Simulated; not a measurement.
**SnSeS: the effect of functional**

The system is SnSeS.

```
CELL_PARAMETERS angstrom
3.68344 0.00000 0.00000
-1.84172 3.18995 0.00000
0.00000 0.00000 6.23411
ATOMIC_POSITIONS crystal
Sn 0.33333 0.66667 0.00765
Se 0.00000 0.00000 0.75771
S 0.66667 0.33333 0.23464
```

The cell comes from a database or a generator and needn't be the stable form of this composition.

The cell isn't the ideal one: volume scaled by 0.94.

Alike in all runs:

```yaml
Program: an electronic-structure code
Task: single point
Potentials_or_basis: all-electron LAPW, scalar-relativistic
Cutoff: 250 eV (chosen from the basis error)
Basis_error_allowed: 0.002 eV/atom
k_mesh: 8 × 8 × 4
Occupations: fermi-dirac, width 0.05 eV
Spin: no spin polarisation
```

```csv
functional,gap on the mesh (eV),pressure (GPa),largest force (eV/Å)
LDA,0.95,2.1,0.56
PBEsol,1.03,4.0,0.70
r2SCAN,?,?,?
```

Task: What does the run with functional r2SCAN give?

Result: gap on the mesh 1.43 eV; pressure 5.0 GPa; largest force 0.66 eV/Å.

Caveats: spin-orbit coupling is left out, which moves the levels of the heavy elements; this functional lacks dispersion, which binds the layers, so the pressure and a relaxed spacing across them are unreliable (some runs).

A k mesh can miss the band edges.

Runs at the PBE level aren't shown here.

Wall times with 3 atoms in the input: LDA single point, 19 s; PBEsol single point, 19 s; r2SCAN single point, 22 s. They ran on 2 threads of Arm Neoverse V2. Launch command: `dft run input.yaml --threads 2 --pin off --max-ram 6144MiB --backend cpu --events-out ev --progress --plain --runs-dir out`. The times give a sense of scale, and aren't a controlled comparison. The hosts were shared, and the program was a development build.
